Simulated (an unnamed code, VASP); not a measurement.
This is a calculation of PtSe2 (Sudovikovite) for VASP 6.6.1.

INCAR

```
SYSTEM = PtSe2
  PREC = Accurate
  ENCUT = 520
  EDIFF = 1E-6
  ISMEAR = -1
  SIGMA = 0.05
  LREAL = .False.
  LASPH = .True.
  NELM = 60
  ALGO = Normal
  ISIF = 2
  LWAVE = .False.
  LCHARG = .True.
  GGA = CA
  LELF = .True.
  LVHAR = .True.
  NBANDS = 18
```

File KPOINTS:

```
regular mesh
0
Gamma
  8 8 5
  0 0 0
```

POSCAR

```
PtSe2
1.0
    3.6479786689      0.0000000000      0.0000000000
   -1.8239893344      3.1592421997      0.0000000000
    0.0000000000      0.0000000000      4.9586648823
Pt Se
1 2
Direct
    0.0000000000      0.0000000000      0.0000000000
    0.6666666667      0.3333333333      0.7500000000
    0.3333333333      0.6666666667      0.2500000000
```

Potentials or basis: VASP PAW LDA potentials, release 64 (Pt, Se).

Command:

```console
$ cat potpaw_LDA.64/Pt/POTCAR potpaw_LDA.64/Se/POTCAR > POTCAR
$ mpirun -np 1 vasp_std > vasp.out
```

Task: Set up the same calculation for the unnamed code. Potentials there: unnamed-code PAW.

Result: As run (the cutoff follows the program's own potentials):

input.yaml

```yaml
crystal:
  lattice:
    - [3.6479786689, 0.0, 0.0]
    - [-1.8239893344, 3.1592421997, 0.0]
    - [0.0, 0.0, 4.9586648823]
  atoms:
    - { symbol: Pt, position: [0.0, 0.0, 0.0] }
    - { symbol: Se, position: [0.6666666667, 0.3333333333, 0.75] }
    - { symbol: Se, position: [0.3333333333, 0.6666666667, 0.25] }
hamiltonian:
  xc: lda
  pseudopotentials: { kind: paw }
kpoints:
  mp_grid: { grid: [8, 8, 5] }
scf:
  occupations: { method: fermi_dirac, width: 0.05 }
output:
  forces: true
  stress: true
  eigenvalues: true
```

Potentials or basis: unnamed-code PAW.

Run with:

```console
$ dft run input.yaml --threads 2 --pin off --max-ram 5632MiB --backend cpu --events-out ev --progress --plain --runs-dir out
```

Both were run:

|  | VASP | unnamed code | unnamed code less VASP |
| --- | --- | --- | --- |
| gap on the k mesh at the Fermi level (eV) | none | none | - |
| pressure (GPa) | 9.6 | 9.1 | -0.56 |
| largest component of the traceless stress (GPa) | 3.18 | 3.02 | -0.165 |
| rms of the force components (eV/Å) | 0.524 | 0.494 | -0.0304 |

Atom by atom the forces differ by 0.030 eV/Å (rms over components). A gap of «none» marks a metal or a gap that the smearing closes. The two sets of potentials don't hold the same shells in valence.

Caveats: forces of over 1 eV/Å show positions far from the minimum, so gaps and moduli don't describe the material at rest; the PAW data sets come from PBE, with cores solved anew for the run's functional, which leaves a small shift of forces and pressure (unnamed code). Spin-orbit coupling is left out, which matters for the levels of Pt.

Run times:

- unnamed code: 1.6 s of wall time on 2 threads of an Intel Xeon 6975P-C (Granite Rapids), started by `dft run input.yaml --threads 2 --pin off --max-ram 5632MiB --backend cpu --events-out ev --progress --plain --runs-dir out`.

Each run was timed once on a shared host, so it is rough. A time includes anything else that the run computed. The unnamed code was a development build.
